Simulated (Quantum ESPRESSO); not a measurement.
## SiC (Moissanite 3C): zone-centre phonons and dielectric response under several settings

```xyz
2
Lattice="0.0000 2.1790 2.1790 2.1790 0.0000 2.1790 2.1790 2.1790 0.0000" Properties=species:S:1:pos:R:3 pbc="T T T"
Si    0.0000    0.0000    0.0000
C     3.2685    3.2685    3.2685
```

All runs used Quantum ESPRESSO 7.5; k mesh 6 × 6 × 6, shifted; given cell, atoms relaxed; no spin polarisation; occupations smeared at first, fixed for the response.

```tsv
level	potentials	cutoff (eV)	pressure (GPa)	lowest optical mode without the field (cm⁻¹)	highest mode with the field (cm⁻¹)	ε∞ (mean)	ε0 (mean)	Born charge of atom 1 (e)
PBE	GBRV 1.5 PBE	612	3.0	789	960	6.95	10.3	2.72
PBE	JTH 2.0 PBE	707	2.6	785	954	6.97	10.3	2.69
PBE	SSSP 1.3 efficiency PBE	748	3.5	790	960	6.97	10.3	2.71
PBE	unnamed-code NC SR PBE	1116	3.4	790	960	6.95	10.2	2.70
PBE	PseudoDojo 0.4.1 SR PBE standard	1116	3.2	790	960	6.92	10.2	2.70
PBE	PseudoDojo 0.4 SR PBE stringent	1116	?	?	?	?	?	?
PBE	SG15 PBE 1.2	1197	3.5	788	961	6.93	10.3	2.73
```

Q: What stands in the row left open?

A: Pressure 3.2 GPa; lowest optical mode without the field 790 cm⁻¹; highest mode with the field 960 cm⁻¹; ε∞ 6.92; ε0 10.2; Born charge of atom 1 2.70 e.

Caveats: the cell is more than 3 GPa from zero pressure, which shifts response properties (some runs); before the sum rule the acoustic modes lie tens of cm⁻¹ from zero, a sign that the density grid also shifts the optical modes (some runs).

For the row left open. Caveat: the cell is more than 3 GPa from zero pressure, which shifts response properties.

Time and hardware: 7 timed runs behind this (PBE phonon) needed 32 to 82 s of wall time each (median 61 s), on one thread of Intel Xeon 6975P-C (Granite Rapids). The hosts were shared with other jobs, which can slow a run.
